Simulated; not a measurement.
# Bi2O3: a line through a two-coordinate scan, part 2 of 2

Aim: follow the energy of Bi₂O₃ (P-3m1, No. 164; 5 atoms in the cell) along one coordinate, volume per atom, with the other held at c/a of the conventional cell = 1.664.

DFT PBEsol, scalar-relativistic, plane waves, PAW. The steps go on from the part before.

### Step 6. Grid point (15.56 Å³, 1.664)

input.yaml reads:

```yaml
crystal:
  lattice:
    - [3.7793922893, 0.0, 0.0]
    - [-1.8896961447, 3.2730497333, 0.0]
    - [0.0, 0.0, 6.2885308301]
  atoms:
    - { symbol: Bi, position: [0.6666666667, 0.3333333333, 0.7575423794] }
    - { symbol: Bi, position: [0.3333333333, 0.6666666667, 0.2424576206] }
    - { symbol: O, position: [0.6666666667, 0.3333333333, 0.3681366921] }
    - { symbol: O, position: [0.3333333333, 0.6666666667, 0.6318633079] }
    - { symbol: O, position: [0.0, 0.0, 0.0] }
basis:
  ecutwfc: 520.0
kpoints:
  mp_grid: { grid: [9, 9, 6] }
hamiltonian:
  xc: pbesol
scf:
  occupations: { method: gaussian, width: 0.05 }
output:
  forces: true
  stress: true
  eigenvalues: true
relax:
  adjacent_minimum: "off"
  f_tol: 0.01
  max_steps: 30
```

Started as:

```
$ dft run input.yaml --threads 1 --pin off --max-ram 2048MiB --backend cpu --events-out ev --progress --plain --runs-dir out
```

What it wrote:

```text
Warning: output.stress: scf.convergence.dr2_threshold = 1e-7 eV (the SCF's general default) is looser than the 5e-10 eV advised for a printed stress (1e-10 eV for each atom of the cell: 5). What an SCF threshold leaves in a stress goes as its square root, and in the free energy as the threshold itself, and one threshold admits the most on a small cell: of the crystals measured, under no hybrid functional and no lock of the moments, on runs that ended without the residual-converged pass, on stresses that held no estimate of that error, the worst erred by over 100 MPa in a component at 1e-7 eV an atom and by under 5 at 1e-10. Every solve of this run answers to scf.convergence.dr2_threshold, and the tensor of one is reported: a single SCF on the reported geometry and on this run's grids (its basis.xc_grid and basis.ecutrho_ratio typed), with scf.convergence.dr2_threshold at 5e-10 eV or tighter, prints it and tightens no other solve. Else set scf.convergence.dr2_threshold to 5e-10 eV or tighter. The threshold is an SCF's pass mark: one that does not reach it within its budget of iterations ends unconverged, or closes short of it on a stop that the run arms, and scf.convergence.dr2_threshold's page says what that costs each kind of run
Warning: RAYON_NUM_THREADS=1 ignored (pool sized by the plan → 1); use --threads N
Engine: dft, x86_64-unknown-linux-gnu
Pseudopotentials: kind: paw
Pseudopotential: Bi, paw, valence charge 15, recommended cutoff 420 eV (normal), Bi.paw
Pseudopotential: O, paw, valence charge 6, recommended cutoff 420 eV (normal), O.paw
Functional definition: PBEsol
  exchange = pbesol_x
  correlation = pbesol_c
Crystal: 5 atoms, lattice volume = 77.790 Å³
Basis set: ecut = 520 eV, 2069 PW (Γ), exchange–correlation on 60×60×96 points (8 copies of the dense FFT grid, shifted against one another)
Bands: 29, of which v1, the nominal top of the filled ones, is band 24 counted from 1 (23 counted from 0)
Symmetry: 12 space group operations
Space group: P-3m1 (ITA 164), of the structure as read, at distance tolerance 4.3e-5 Å
k-points: 62 of 486
Non-local potential: Bi, projectors of the file, l = 0: 2, l = 1: 2, l = 2: 2, l = 3: 2
Non-local potential: O, projectors of the file, l = 0: 2, l = 1: 2, l = 2: 1
PAW form: soft (Blöchl's): semilocal exchange-correlation on the pseudo side does not see the compensation charge
PAW frozen core: Bi, regenerated for the run's functional, and the local potential with it (the file was generated under x = pbe(κ = 0.804, μ = 0.2195149727645171), c = pbe(β = 0.06672455060314922))
PAW frozen core: O, regenerated for the run's functional, and the local potential with it (the file was generated under x = pbe(κ = 0.804, μ = 0.2195149727645171), c = pbe(β = 0.06672455060314922))
PAW one-centre angular grid: Bi, 590 points (default); XC on 64 Gauss nodes
PAW one-centre angular grid: O, 110 points (default); XC on 64 Gauss nodes
Initial density: superposition of atomic densities (neutral atoms: chi_scale 0, normalization atom), corrected by the library's trained network
Initial wavefunctions: pseudopotential atomic-orbital guess
Functional: x = pbesol(κ = 0.804, μ = 0.12345679012345678), c = pbesol(β = 0.046)
SCF iter   1: F=—  HF=-26164.774290 eV  |F-HF|=—  |Δ(HF+E_count)|=         —  Δρ=1.57e-2  dr2=1.66e-1  ethr=1.77e-3  ⟨swp⟩=6.7  Hψ=8404  notcnv=0
preconditioner: auto → Resta (q_TF=auto, 2.517 Å⁻¹)  ε∞=3.8  [insulator: Δε(μ)=0.963 eV  Ē_g=17.519 eV  σ=0.050 eV  W_gap=1.00  n_scr=22 (ndim 8)  ℏωp=29.2 eV  f_vac=0.028  D(μ)=0.00/eV (n_scr^D=0)  ε∞_Penn≈3.8]
SCF iter   2: F=—  HF=-26164.740612 eV  |F-HF|=—  |Δ(HF+E_count)|=   3.37e-2  Δρ=5.50e-3  dr2=1.75e-2  ethr=3.45e-4  ⟨swp⟩=2.0  Hψ=3271  notcnv=0  defer=62
SCF iter   3: F=—  HF=-26164.736584 eV  |F-HF|=—  |Δ(HF+E_count)|=   4.03e-3  Δρ=1.39e-3  dr2=8.70e-4  ethr=3.64e-5  ⟨swp⟩=2.0  Hψ=2586  notcnv=0  defer=62
SCF iter   4: F=—  HF=-26164.736539 eV  |F-HF|=—  |Δ(HF+E_count)|=   4.46e-5  Δρ=6.76e-4  dr2=4.43e-4  ethr=1.81e-6  ⟨swp⟩=2.0  Hψ=3224  notcnv=0  defer=62
SCF iter   5: F=—  HF=-26164.736483 eV  |F-HF|=—  |Δ(HF+E_count)|=   5.58e-5  Δρ=2.07e-4  dr2=2.95e-5  ethr=9.22e-7  ⟨swp⟩=2.0  Hψ=2012  notcnv=0  defer=62
SCF iter   6: F=—  HF=-26164.736487 eV  |F-HF|=—  |Δ(HF+E_count)|=   3.70e-6  Δρ=5.31e-5  dr2=3.49e-6  ethr=6.15e-8  ⟨swp⟩=2.2  Hψ=2594  notcnv=0  defer=62
SCF iter   7: F=-26164.736487 eV  HF=-26164.736487 eV  |F-HF|=2.24e-7  |Δ(HF+E_count)|=   4.13e-7  Δρ=1.99e-5  dr2=4.97e-7  ethr=5.21e-9  ⟨swp⟩=9.4  Hψ=8116  notcnv=0
SCF 1 converged in 7 iterations: F = -26164.736487 eV  dr2 = 4.97e-7
relax step   1: F+E_penalty+E_count = -26164.73648741 eV  Δ(F+E_penalty+E_count) = +0.000e0 eV  max|allowed force component| = 2.436e-1 eV/Å  Δτ_max = 0.0000 Å  (7 SCF iters, dr2 threshold 2.50e-6 eV, accepted)
Initial density: handed on by an earlier stage of this run
Initial wavefunctions: those handed on with the density
iter 1 solved again at ethr=1.32e-5 eV; its pass at ethr=3.10e-3 eV (dr2=6.34e-3 eV) is discarded
SCF iter   1: F=—  HF=-26164.745429 eV  |F-HF|=—  |Δ(HF+E_count)|=         —  Δρ=3.95e-3  dr2=6.55e-3  ethr=1.32e-5  ⟨swp⟩=1.8  Hψ=6869  notcnv=0  defer=62
preconditioner: auto → Resta (q_TF=auto, 2.517 Å⁻¹)  ε∞=3.7  [insulator: Δε(μ)=1.232 eV  Ē_g=17.593 eV  σ=0.050 eV  W_gap=1.00  n_scr=22 (ndim 8)  ℏωp=29.2 eV  f_vac=0.022  D(μ)=0.00/eV (n_scr^D=0)  ε∞_Penn≈3.7]
SCF iter   2: F=—  HF=-26164.744280 eV  |F-HF|=—  |Δ(HF+E_count)|=   1.15e-3  Δρ=1.89e-3  dr2=2.04e-3  ethr=1.32e-5  ⟨swp⟩=2.3  Hψ=3224  notcnv=0  defer=62
SCF iter   3: F=—  HF=-26164.744119 eV  |F-HF|=—  |Δ(HF+E_count)|=   1.61e-4  Δρ=1.43e-3  dr2=1.29e-3  ethr=4.25e-6  ⟨swp⟩=2.0  Hψ=2231  notcnv=0  defer=62
SCF iter   4: F=—  HF=-26164.743976 eV  |F-HF|=—  |Δ(HF+E_count)|=   1.43e-4  Δρ=4.66e-4  dr2=2.33e-4  ethr=2.68e-6  ⟨swp⟩=2.0  Hψ=2480  notcnv=0  defer=62
SCF iter   5: F=—  HF=-26164.743957 eV  |F-HF|=—  |Δ(HF+E_count)|=   1.87e-5  Δρ=1.73e-4  dr2=2.12e-5  ethr=4.85e-7  ⟨swp⟩=2.0  Hψ=2007  notcnv=0  defer=62
SCF iter   6: F=-26164.743960 eV  HF=-26164.743958 eV  |F-HF|=1.77e-6  |Δ(HF+E_count)|=   9.83e-7  Δρ=5.31e-5  dr2=1.84e-6  ethr=7.73e-9  ⟨swp⟩=10.4  Hψ=8704  notcnv=0
SCF 2 converged in 6 iterations: F = -26164.743960 eV  dr2 = 1.84e-6
relax step   2: F+E_penalty+E_count = -26164.74396002 eV  Δ(F+E_penalty+E_count) = -7.473e-3 eV  max|allowed force component| = 2.536e-1 eV/Å  Δτ_max = 0.0360 Å  (6 SCF iters, dr2 threshold 3.71e-6 eV, accepted)
SCF iter   1: F=—  HF=-26164.748117 eV  |F-HF|=—  |Δ(HF+E_count)|=         —  Δρ=1.93e-3  dr2=2.19e-3  ethr=1.53e-5  ⟨swp⟩=3.2  Hψ=5225  notcnv=0  defer=62
preconditioner: auto → Resta (q_TF=auto, 2.517 Å⁻¹)  ε∞=3.8  [insulator: Δε(μ)=1.191 eV  Ē_g=17.560 eV  σ=0.050 eV  W_gap=1.00  n_scr=22 (ndim 8)  ℏωp=29.2 eV  f_vac=0.025  D(μ)=0.00/eV (n_scr^D=0)  ε∞_Penn≈3.8]
SCF iter   2: F=—  HF=-26164.747770 eV  |F-HF|=—  |Δ(HF+E_count)|=   3.47e-4  Δρ=9.32e-4  dr2=8.17e-4  ethr=4.55e-6  ⟨swp⟩=2.5  Hψ=3819  notcnv=0  defer=62
SCF iter   3: F=—  HF=-26164.747665 eV  |F-HF|=—  |Δ(HF+E_count)|=   1.05e-4  Δρ=6.52e-4  dr2=2.09e-4  ethr=1.70e-6  ⟨swp⟩=2.0  Hψ=2167  notcnv=0  defer=62
SCF iter   4: F=—  HF=-26164.747639 eV  |F-HF|=—  |Δ(HF+E_count)|=   2.60e-5  Δρ=3.07e-4  dr2=5.26e-5  ethr=4.35e-7  ⟨swp⟩=2.0  Hψ=2377  notcnv=0  defer=62
SCF iter   5: F=—  HF=-26164.747630 eV  |F-HF|=—  |Δ(HF+E_count)|=   8.94e-6  Δρ=9.39e-5  dr2=5.62e-6  ethr=1.10e-7  ⟨swp⟩=2.0  Hψ=2295  notcnv=0  defer=62
SCF iter   6: F=-26164.747631 eV  HF=-26164.747630 eV  |F-HF|=3.12e-7  |Δ(HF+E_count)|=   1.48e-7  Δρ=2.33e-5  dr2=5.27e-7  ethr=8.37e-9  ⟨swp⟩=10.0  Hψ=8088  notcnv=0
SCF 3 converged in 6 iterations: F = -26164.747631 eV  dr2 = 5.27e-7
relax step   3: F+E_penalty+E_count = -26164.74763070 eV  Δ(F+E_penalty+E_count) = -3.671e-3 eV  max|allowed force component| = 2.271e-2 eV/Å  Δτ_max = 0.0149 Å  (6 SCF iters, dr2 threshold 4.02e-6 eV, accepted)
SCF iter   1: F=—  HF=-26164.747702 eV  |F-HF|=—  |Δ(HF+E_count)|=         —  Δρ=2.06e-4  dr2=2.80e-5  ethr=9.52e-7  ⟨swp⟩=2.0  Hψ=3669  notcnv=0  defer=2
preconditioner: auto → Resta (q_TF=auto, 2.517 Å⁻¹)  ε∞=3.8  [insulator: Δε(μ)=1.196 eV  Ē_g=17.565 eV  σ=0.050 eV  W_gap=1.00  n_scr=22 (ndim 8)  ℏωp=29.2 eV  f_vac=0.024  D(μ)=0.00/eV (n_scr^D=0)  ε∞_Penn≈3.8]
SCF iter   2: F=—  HF=-26164.747695 eV  |F-HF|=—  |Δ(HF+E_count)|=   6.91e-6  Δρ=1.21e-4  dr2=1.03e-5  ethr=5.84e-8  ⟨swp⟩=2.4  Hψ=3654  notcnv=0  defer=2
SCF iter   3: F=—  HF=-26164.747694 eV  |F-HF|=—  |Δ(HF+E_count)|=   1.28e-6  Δρ=6.49e-5  dr2=2.32e-6  ethr=2.14e-8  ⟨swp⟩=2.0  Hψ=2187  notcnv=0  defer=2
SCF iter   4: F=—  HF=-26164.747694 eV  |F-HF|=—  |Δ(HF+E_count)|=   2.27e-7  Δρ=3.06e-5  dr2=5.04e-7  ethr=4.84e-9  ⟨swp⟩=2.0  Hψ=2021  notcnv=0  defer=2
SCF iter   5: F=-26164.747694 eV  HF=-26164.747694 eV  |F-HF|=3.51e-9  |Δ(HF+E_count)|=   6.99e-8  Δρ=7.09e-6  dr2=3.26e-8  ethr=2.08e-10  ⟨swp⟩=7.4  Hψ=8498  notcnv=0
SCF 4 converged in 5 iterations: F = -26164.747694 eV  dr2 = 3.26e-8
relax step   4: F+E_penalty+E_count = -26164.74769367 eV  Δ(F+E_penalty+E_count) = -6.297e-5 eV  max|allowed force component| = 1.624e-3 eV/Å  Δτ_max = 0.0021 Å  (5 SCF iters, accepted)
SCF converged after 5 iterations
Free energy (F): -26164.747694 eV
Harris-Foulkes:  -26164.747694 eV  (|F-HF|=3.51e-9)
Internal energy: -26164.747694 eV  (E = F + TS)
E sigma→0 (E₀):  -26164.747694 eV
Fermi energy:    11.344749 eV
--- Per-component energies (eV) ---
  E_band       = -123.585795
  E_kinetic    = 1122.593614
  E_local      = -3556.061768  (includes V_loc(G=0)·N_el)
  E_nonlocal   = 1277.777526
  E_hartree    = 1141.592897
  E_xc         = -521.374329
  E_vxc        = -571.146621  (∫ρ·V_xc dr)
  E_paw        = -21473.769933  (= ΣΔE_a)
  E_vpaw       = -679.936000  (= ΣTr[D̂ρ^β])
  E_aug_tail   = 0.001799  (compensation charges beyond the density's cutoff)
  E_ewald      = -4155.792869
  E_core_change = 0.285368  (= ΣΔE_core)
  E_smearing   = -0.000000  (= −TS)
  E_closure    = -0.000000  (closes the sum)
  Σ components = -26164.747694   (vs F -26164.747694, Δ=0.00e0)
--- Forces (eV/Å), atoms counted from 1 ---
  atom   1  Bi    -0.00000000     0.00000000     0.00074546
  atom   2  Bi     0.00000000    -0.00000000    -0.00074546
  atom   3  O     -0.00000000     0.00000000    -0.00162372
  atom   4  O      0.00000000    -0.00000000     0.00162372
  atom   5  O      0.00000000     0.00000000     0.00000000
  max |Σ_I F_I| component: 7.40e-17 eV/Å
--- Stress (GPa, compression-positive) ---
       -0.394660      -0.000000       0.000000
       -0.000000      -0.394660       0.000000
        0.000000      -0.000000      -5.378470
  P = ⅓ Tr σ = -2.0559 GPa (-20.559 kbar)
--- Band table (eV; the first three rows and the last of 62) ---
  k-point 0: bands = ["-11.7404", "-11.6491", "-11.6410", "-11.6410", "-11.6361", "-11.6361", "-11.6000", "-11.6000", "-11.5544", "-11.5544", "-8.2459", "-6.3891", "-5.7422", "1.0029", "2.7802", "6.5564", "7.0428", "7.0428", "8.2249", "8.2249", "8.7625", "8.9006", "8.9006", "10.6141", "12.7441", "15.3118", "15.3118", "15.5549", "15.5549"]
  k-point 1: bands = ["-11.7396", "-11.6487", "-11.6429", "-11.6429", "-11.6370", "-11.6370", "-11.5953", "-11.5953", "-11.5564", "-11.5564", "-8.2187", "-6.5006", "-5.6710", "1.0871", "2.7082", "6.5824", "7.0479", "7.0479", "8.2192", "8.2192", "8.8648", "8.9089", "8.9089", "10.5454", "12.5255", "14.8650", "14.8650", "15.5255", "16.0507"]
  k-point 2: bands = ["-11.7380", "-11.6480", "-11.6454", "-11.6454", "-11.6394", "-11.6394", "-11.5844", "-11.5844", "-11.5624", "-11.5624", "-8.1584", "-6.6896", "-5.5686", "1.2831", "2.5359", "6.6407", "7.0582", "7.0582", "8.2077", "8.2077", "8.9259", "8.9259", "9.1464", "10.2743", "12.1900", "14.4844", "14.4844", "15.4084", "16.5347"]
  k-point 61: bands = ["-11.7774", "-11.7774", "-11.6313", "-11.6167", "-11.6167", "-11.6060", "-11.5926", "-11.5851", "-11.5580", "-11.5580", "-6.5349", "-6.5349", "-5.3735", "0.4251", "0.4251", "4.6829", "6.9284", "7.1363", "7.1363", "7.5816", "7.5816", "8.8680", "10.2230", "10.2230", "14.4737", "14.6914", "14.6914", "16.1438", "16.2612"]
--- Relaxed structure (4 steps of the walk, 4 accepted, 0 SCFs on fresh bases) ---
  F+E_penalty+E_count = -26164.74769367 eV   max|allowed force component| = 1.624e-3 eV/Å
  atoms:
    - { symbol: Bi, position: [0.6666666666666665, 0.3333333333333333, 0.7540942267555995] }
    - { symbol: Bi, position: [0.3333333333333333, 0.6666666666666666, 0.24590577324440038] }
    - { symbol: O, position: [0.6666666666666665, 0.3333333333333333, 0.37308072977036355] }
    - { symbol: O, position: [0.3333333333333333, 0.6666666666666666, 0.6269192702296362] }
    - { symbol: O, position: [2.700822997380837e-35, -1.2773630899543845e-34, -6.896378195657272e-20] }
```

It took 18 s on 1 thread of Intel Xeon 6975P-C (Granite Rapids), shared host; peak memory 0.51 GiB.

The steps of the relaxation:

```
step  energy from step 1 (eV/cell)  largest force component (eV/Å)
   1                        0.0000                          0.2436
   2                       -0.0075                          0.2536
   3                       -0.0111                          0.0227
   4                       -0.0112                          0.0016
```

Step 1 is the start.

On the map this point reads 15.3 meV/atom.

### Step 7. Changing settings: chi_scale 0.1, mixing.algorithm broyden, mixing.beta 0.5

input.yaml reads:

```yaml
crystal:
  lattice:
    - [3.7793922892, 0.0, 0.0]
    - [-1.8896961446, 3.2730497333, 0.0]
    - [0.0, 0.0, 6.2885308301]
  atoms:
    - { symbol: Bi, position: [0.6666666667, 0.3333333333, 0.7540942268] }
    - { symbol: Bi, position: [0.3333333333, 0.6666666667, 0.2459057732] }
    - { symbol: O, position: [0.6666666667, 0.3333333333, 0.3730807298] }
    - { symbol: O, position: [0.3333333333, 0.6666666667, 0.6269192702] }
    - { symbol: O, position: [0.0, 0.0, 0.0] }
basis:
  ecutwfc: 520.0
kpoints:
  mp_grid: { grid: [9, 9, 6] }
hamiltonian:
  xc: pbesol
scf:
  occupations: { method: gaussian, width: 0.05 }
  initial_density: { chi_scale: 0.1 }
  mixing: { algorithm: broyden, beta: 0.5 }
output:
  forces: true
  eigenvalues: true
  stress: true
```

Started as:

```
$ dft run input.yaml --threads 1 --pin off --max-ram 2048MiB --backend cpu --events-out ev --progress --plain --runs-dir out
```

What it wrote (excerpt; [...] marks lines left out):

```text
Warning: RAYON_NUM_THREADS=1 ignored (pool sized by the plan → 1); use --threads N
[...]
[... 4 set-up lines as earlier in the session ...]
[...]
Crystal: 5 atoms, lattice volume = 77.790 Å³
[...]
  atom   2  Bi     0.00000000     0.00000000    -0.00079272
  atom   3  O     -0.00000000    -0.00000000    -0.00158460
  atom   4  O     -0.00000000     0.00000000     0.00158460
  atom   5  O      0.00000000    -0.00000000     0.00000000
[...]
--- Stress (GPa, compression-positive) ---
       -0.394655       0.000000      -0.000000
        0.000000      -0.394655       0.000000
       -0.000000      -0.000000      -5.378764
  P = ⅓ Tr σ = -2.0560 GPa (-20.560 kbar)
--- Band table (eV; the first three rows and the last of 62) ---
[... band rows left out ...]
[...]
```

Wall time 5.4 s (1 thread of Intel Xeon 6975P-C (Granite Rapids), shared host); peak memory 0.47 GiB.

| run | ending | energy change | pressure (GPa) | gap (eV) | force (eV/Å) | cycles | time |
| --- | --- | --- | --- | --- | --- | --- | --- |
| step 6 | converged | 0 | -2.1 | 1.20 | 0.00 | - | 18 s |
| variant | converged | 0.0 meV/atom | -2.1 | 1.20 | 0.00 | 10 | 5.4 s |

With the changed start and mixing the energy agrees within 0.5 meV/atom.

### Step 8. Grid point (15.96 Å³, 1.664)

Changes to input.yaml since step 6:

```diff
@@ -2,5 +2,5 @@
   lattice:
-    - [3.7793922893, 0.0, 0.0]
-    - [-1.8896961447, 3.2730497333, 0.0]
-    - [0.0, 0.0, 6.2885308301]
+    - [3.8118267413, 0.0, 0.0]
+    - [-1.9059133707, 3.3011387928, 0.0]
+    - [0.0, 0.0, 6.3424985148]
   atoms:
```

Started as:

```
$ dft run input.yaml --threads 1 --pin off --max-ram 2048MiB --backend cpu --events-out ev --progress --plain --runs-dir out
```

What it wrote (excerpt; [...] marks lines left out):

```text
[...]
relax step   7: F+E_penalty+E_count = -26164.70313131 eV  Δ(F+E_penalty+E_count) = -3.382e-5 eV  max|allowed force component| = 3.064e-4 eV/Å  Δτ_max = 0.0018 Å  (5 SCF iters, accepted)
SCF converged after 5 iterations
Free energy (F): -26164.703131 eV
[...]
E sigma→0 (E₀):  -26164.703131 eV
Fermi energy:    10.879546 eV
[...]
--- Forces (eV/Å), atoms counted from 1 ---
[...]
  atoms:
    - { symbol: Bi, position: [0.6666666666666665, 0.33333333333333326, 0.7524000267984834] }
    - { symbol: Bi, position: [0.33333333333333326, 0.6666666666666665, 0.2475999732015164] }
    - { symbol: O, position: [0.6666666666666665, 0.33333333333333326, 0.3728302295598921] }
    - { symbol: O, position: [0.33333333333333326, 0.6666666666666665, 0.6271697704401076] }
    - { symbol: O, position: [-6.029168702817564e-35, -4.3756035380129274e-36, 0.0] }
```

It took 33 s on 1 thread of Intel Xeon 6975P-C (Granite Rapids), shared host; peak memory 0.51 GiB.

That is 24.2 meV/atom from the zero.

### Step 9. Point (16.37 Å³, 1.664)

Changes to input.yaml since step 8:

```diff
@@ -2,5 +2,5 @@
   lattice:
-    - [3.8118267413, 0.0, 0.0]
-    - [-1.9059133707, 3.3011387928, 0.0]
-    - [0.0, 0.0, 6.3424985148]
+    - [3.8437967134, 0.0, 0.0]
+    - [-1.9218983567, 3.3288256008, 0.0]
+    - [0.0, 0.0, 6.3956933514]
   atoms:
```

Started as:

```
$ dft run input.yaml --threads 1 --pin off --max-ram 2048MiB --backend cpu --events-out ev --progress --plain --runs-dir out
```

What it wrote (excerpt; [...] marks lines left out):

```text
[...]
relax step   5: F+E_penalty+E_count = -26164.62459158 eV  Δ(F+E_penalty+E_count) = -8.124e-5 eV  max|allowed force component| = 1.917e-3 eV/Å  Δτ_max = 0.0031 Å  (5 SCF iters, accepted)
SCF converged after 5 iterations
Free energy (F): -26164.624592 eV
[...]
E sigma→0 (E₀):  -26164.624592 eV
Fermi energy:    10.437988 eV
[...]
--- Forces (eV/Å), atoms counted from 1 ---
[...]
  atoms:
    - { symbol: Bi, position: [0.6666666666666665, 0.33333333333333326, 0.7506722656415908] }
    - { symbol: Bi, position: [0.33333333333333326, 0.6666666666666665, 0.24932773435840905] }
    - { symbol: O, position: [0.6666666666666665, 0.33333333333333326, 0.372732357938465] }
    - { symbol: O, position: [0.33333333333333326, 0.6666666666666665, 0.627267642061535] }
    - { symbol: O, position: [1.1102256003324562e-34, -8.437353506578984e-36, 0.0] }
```

Wall time 25 s (1 thread of Intel Xeon 6975P-C (Granite Rapids), shared host); peak memory 0.53 GiB.

That is 39.9 meV/atom from the zero.

### Step 10. Results

The summary covers parts 1 to 2.

| volume per atom (Å³) | step | energy (meV/atom) | slope (meV/atom per Å³) | pressure (GPa) | band gap on the k-mesh (eV) |
| --- | --- | --- | --- | --- | --- |
| 13.94 | 3 | 71.6 | −93 | 14.9 | 1.094 |
| 14.35 | 4 | 40.8 | −60 | 9.7 | 1.127 |
| 14.75 | 5 | 22.2 | −32 | 5.2 | 1.155 |
| 15.15 | – | 14.2 | −8 | 1.3 | 1.179 |
| 15.56 | 6 | 15.3 | 13 | −2.1 | 1.196 |
| 15.96 | 8 | 24.2 | 31 | −4.9 | 1.209 |
| 16.37 | 9 | 39.9 | 46 | −7.4 | 1.218 |

Energies count from the relaxed crystal. Rows without a step come from runs not printed here or follow by symmetry. Slopes come from the forces (and the stress, where the cell changes), not from differences of energies.

| run | outcome |
| --- | --- |
| step 7, run with chi_scale 0.1, mixing.algorithm broyden, mixing.beta 0.5 (against step 6) | 0.0 meV/atom |

What this shows: Along the line the energy is lowest at 15.15 Å³, 14.2 meV/atom from the zero. A fit to energies and slopes at the lowest point and its two neighbours puts the minimum at 15.303 Å³, with a curvature of about 54 meV/atom per (Å³)². V·d²E/dV² there is about 130 GPa, a bulk modulus under this line's constraint. The highest point computed, at 13.94 Å³, lies 57.3 meV/atom above the lowest. This is one cut through a surface in two coordinates; the map's lowest point lies off it. Spin-orbit coupling is left out, which matters for the bands of Bi.

These are semilocal Kohn-Sham gaps, which aren't the measured quantity. Such gaps usually fall short of the measured ones; spin-orbit coupling, left out here, narrows gaps with Bi, so the two errors partly cancel.
